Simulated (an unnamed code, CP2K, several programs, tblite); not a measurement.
Energy against volume for CsGeBr3 (Pm-3m) from a database structure, at fixed shape and fractional coordinates, computed by several methods (PBE and r2SCAN, where shown, with plane waves in the unnamed code); the cell shown is that of r2SCAN. It is cubic, Pm-3m (No. 221); a = 5.557 Å in the conventional setting, 34.32 Å³ an atom. Cs is surrounded by 12 Br at 3.93 Å; Ge is surrounded by 6 Br at 2.78 Å; Br is surrounded by 2 Ge at 2.78 Å and 4 Cs at 3.93 Å. No spin polarisation and no zero-point or thermal motion. Energies count from each curve's lowest point; fits are third-order Birch-Murnaghan.

```cif
data_structure
_symmetry_space_group_name_H-M 'Pm-3m'
_symmetry_Int_Tables_number 221
_cell_length_a 5.5569
_cell_length_b 5.5569
_cell_length_c 5.5569
_cell_angle_alpha 90.000
_cell_angle_beta 90.000
_cell_angle_gamma 90.000
_cell_volume 171.59
loop_
_atom_site_label
_atom_site_type_symbol
_atom_site_symmetry_multiplicity
_atom_site_Wyckoff_symbol
_atom_site_fract_x
_atom_site_fract_y
_atom_site_fract_z
_atom_site_occupancy
Cs1 Cs 1 a 0.00000 0.00000 0.00000 1
Ge1 Ge 1 b 0.50000 0.50000 0.50000 1
Br1 Br 3 c 0.50000 0.50000 0.00000 1
```

GFN2-xTB (tblite), on the shape of the cell shown, as a cluster of 40 atoms at the zone centre:
```tsv
V (Å³/atom)	E (meV/atom)
30.201	213.70
32.260	117.56
34.319	55.50
36.378	18.81
38.437	0.00
```
The lowest point is an end point, so the minimum isn't bracketed.

PBE/SZV (CP2K), on the shape of the cell shown:
```csv
V (Å³/atom),E (meV/atom)
30.201,208.72
32.260,104.25
34.319,41.44
36.378,9.35
38.437,0.00
```
The lowest point is an end point, so the minimum isn't bracketed.

Question: PBE, on the shape of its own relaxed cell, gives
```
V (Å³/atom)  E (meV/atom)
     33.383         10.62
     34.448          2.61
     35.514          0.00
     36.579          1.95
     37.644          7.76
```
What equilibrium volume and bulk modulus follow?

Answer: V₀ = 35.56 Å³ an atom and B₀ = 23 GPa.

PBE/DZVP (CP2K), on the shape of the cell shown:
```csv
V (Å³/atom),E (meV/atom)
30.201,76.58
32.260,25.37
34.319,2.46
36.378,0.00
38.437,12.36
```
V₀ = 35.62 Å³ an atom and B₀ = 22 GPa.

light PBE (260 eV, its own mesh), on the shape of the cell shown:
```
V (Å³/atom)  E (meV/atom)
     31.573        120.61
     32.946         74.49
     34.319         33.53
     35.692         21.31
     37.064         29.83
     38.437          0.00
```
The points scatter about a smooth fit, as a low cutoff and a light mesh can make them, so no fit is quoted.

Wall time of the runs, where recorded: PBE single point in the unnamed code (11 runs, 5 atoms), 0.5 to 1.6 s each on 2 threads. They ran on Arm Neoverse V2. The times give a sense of scale. The hosts were shared with other jobs. The unnamed code was a development build.
